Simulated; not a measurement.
Crystal: GdCo2Si2.

```
Gd Co Si
1.0
    -1.93532    1.93532    4.88354
     1.93532   -1.93532    4.88354
     1.93532    1.93532   -4.88354
Gd Co Si
1 2 2
Direct
  0.00000 0.00000 0.00000
  0.75000 0.25000 0.50000
  0.25000 0.75000 0.50000
  0.63048 0.63048 0.00000
  0.36952 0.36952 0.00000
```

The cell is a database's computed one.

* Program: an electronic-structure code
* Task: single point
* Functional: PBE
* Potentials or basis: built-in PAW
* Cutoff: 420 eV (not typed: the program's choice for these potentials)
* k mesh: 10 × 10 × 10
* Occupations: fermi-dirac, width 0.05 eV
* Spin: collinear spin, ferromagnetic start
* Starting moments: [7.0, 2.0, 2.0, 0.0, 0.0] μB

On this cell: pressure 2.9 GPa; largest force 0.264 eV/Å; net moment 7.10 μB per cell; site moments Gd +6.96; Co +0.03; Si -0.01 μB; band gap on the k mesh none (metal or under the smearing width).

The same run follows on a disturbed copy (atoms moved at random, drawn with an rms of 0.05 Å):

```xyz
5
Lattice="-1.9353 1.9353 4.8835 1.9353 -1.9353 4.8835 1.9353 1.9353 -4.8835" Properties=species:S:1:pos:R:3 pbc="T T T"
Gd    0.0140    0.0215   -0.0276
Co   -0.0020    1.8721    2.4683
Co    1.9229   -0.0135    2.4633
Si   -0.0099   -0.0272    6.1720
Si   -0.0053    0.0029    3.5963
```

What changes?

The energy (extrapolated to zero smearing) moves by +11.4 meV/atom; pressure 3.6 GPa; largest force 0.984 eV/Å; net moment 7.10 μB per cell; site moments Gd +6.95; Co +0.03; Si -0.01 μB; band gap on the k mesh none (metal or under the smearing width).

Forces on the atoms (eV/Å):
```
Gd  -0.154 -0.279  0.287
Co  -0.093  0.909 -0.366
Co   0.130 -0.271 -0.249
Si   0.126  0.232 -0.333
Si  -0.009 -0.590  0.661
```

Stress tensor (GPa, compression positive):
```
 3.49  0.03 -0.29
 0.03  3.91 -1.48
-0.29 -1.48  3.38
```

Caveats: spin-orbit coupling is left out, which moves the levels of the heavy elements; without U or exact exchange the f levels are misplaced, which can close gaps and shift moments and volumes.

Time and hardware: of two timed runs behind this (PBE single point; inputs of 5 atoms), the shorter took 41 s of wall time and the longer 6.1 min, on 2 threads of Arm Neoverse V1. Launch command: `dft run input.yaml --threads 2 --pin off --max-ram 5120MiB --backend cpu --events-out ev --progress --plain --runs-dir out`. The hosts were shared, and the program was a development build.
